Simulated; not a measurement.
This input for EuGe2 was spoiled on purpose:

```yaml
crystal:
  lattice:
    - [4.417078815426, 0.0, 0.0]
    - [-2.208539407713, 3.825302464677, 0.0]
    - [0.0, 0.0, 4.214575887]
  atoms:
    - { symbol: Eu, position: [0.0, 0.0, 0.0], spin: 7.0 }
    - { symbol: Ge, position: [0.6666666666667, 0.3333333333333, 0.4996392394] }
    - { symbol: Ge, position: [0.3333333333333, 0.6666666666667, 0.5003607606] }
basis:
  ecutwfc: "30 meV"
  ecutrho_ratio: 4
kpoints:
  mp_grid: { grid: [10, 10, 8] }
hamiltonian:
  xc: pbe
scf:
  occupations: { method: gaussian, width: 0.05 }
  max_iter: 75
output:
  forces: true
  stress: true
magnetization:
  spin_polarized: true
```

Launched as:
```sh
dft run input.yaml --threads 2 --pin off --max-ram 2662MiB --backend cpu --events-out ev --progress --plain --runs-dir out
```

What is wrong with it?

A cutoff in the wrong unit. Against the sound input: basis.ecutwfc: 420 → "30 meV" (the cap on iterations is only a precaution).

What the program printed:

```
Error: inconsistent input (basis.ecutwfc, kpoints): the smallest per-k basis holds n_pw = 0 plane waves (k-point 1, counted from 0 among those solved) but the deck needs at least 26 band(s) per channel, and no run solves more bands than the smallest per-k basis has plane waves; raise basis.ecutwfc until the smallest per-k basis, which caps the automatic band count, holds at least 26 plane waves
```

The input was refused before any iteration. Run time: 0.07 s on 2 threads of Arm Neoverse V1, on a shared host, peak memory 0.079 GiB. The run before the change (PBE, 420 eV, 10×10×8 mesh) gave:

```tsv
run	P (GPa)	gap on the mesh (eV)	cell moment (μB)	largest force component (eV/Å)
sound	0.0	metal	6.87	0.001
```

The two runs also differ in their start: the sound one had the moments 7.40, 0.00, 0.00 μB typed, and went on from the state of an earlier run.

The chain of runs began from a structure of the Materials Project database, expanded in volume; all values here are this work's own. Such entries can be computed or ordered models and not known phases.

Of that run: Without a U the 4f levels of Eu lie too near the Fermi level, so their share of the states there, and what hangs on it, is overstated. The run wasn't fully tested for a lower electronic state. The moments were started parallel, and the real magnetic order may be another.
